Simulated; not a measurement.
SmGeRu, space group P4/nmm, a conversion between chain and input file

Computed with an electronic-structure code through its Python package.

`input.yaml`
```yaml
crystal:
  lattice:
    - [4.30179, 0.0, 0.0]
    - [0.0, 4.30179, 0.0]
    - [0.0, 0.0, 6.693199]
  atoms:
    - { symbol: Sm, position: [0.0, 0.5, 0.309203], spin: 0.5 }
    - { symbol: Sm, position: [0.5, 0.0, 0.690797], spin: 2.0 }
    - { symbol: Ge, position: [0.0, 0.5, 0.802757], spin: -4.0 }
    - { symbol: Ge, position: [0.5, 0.0, 0.197243], spin: 4.0 }
    - { symbol: Ru, position: [0.0, 0.0, 0.0], spin: -0.5 }
    - { symbol: Ru, position: [0.5, 0.5, 0.0], spin: -4.0 }
magnetization:
  spin_polarized: true
kpoints:
  mp_grid: { kspacing: 0.3 }
hamiltonian:
  xc: pbesol
  hubbard: { sites: [{ species: Sm, l: f, u_eff: 4.0 }], double_counting: amf }
  pseudopotentials: { kind: nc, accuracy: standard }
scf:
  occupations: { method: cold, width: 0.15 }
basis:
  ecutwfc: "31 Ry"
output:
  forces: true
relax:
  f_tol: 0.01
```

`run_convert.py`:
```python
'''Turn an input file for SmGeRu into a chain of calls.'''

import dft as az


def main() -> None:
    base = az.Calculation.from_yaml('input.yaml')
    print(base.to_python())


if __name__ == '__main__':
    main()
```

```console
$ python run_convert.py
(
    az.Lattice.of(((4.30179, 0.0, 0.0), (0.0, 4.30179, 0.0), (0.0, 0.0, 6.693199)))
    .atom("Sm", (0.0, 0.5, 0.309203), moment=0.5)
    .atom("Sm", (0.5, 0.0, 0.690797), moment=2.0)
    .atom("Ge", (0.0, 0.5, 0.802757), moment=-4.0)
    .atom("Ge", (0.5, 0.0, 0.197243), moment=4.0)
    .atom("Ru", (0.0, 0.0, 0.0), moment=-0.5)
    .atom("Ru", (0.5, 0.5, 0.0), moment=-4.0)
    .calculation()
    .basis(cutoff=421.77648681281397)
    .kpoints(spacing=0.3)
    .functional("pbesol")
    .pseudopotentials(kind="nc", accuracy="standard")
    .hubbard(double_counting="amf")
    .hubbard("Sm", "f", u_eff=4.0)
    .spin("collinear")
    .occupations(method="cold", width=0.15)
    .relax(force_tolerance=0.01)
    .forces()
)
```

The input is only written out: it wasn't run, and its settings aren't tested. The structure comes from a database and needn't be a stable phase.

The run behind this (6 atoms in its input) took 0.5 s of wall time on one thread of Arm Neoverse V1. The host was shared, so the time is rough. The program was a development build.
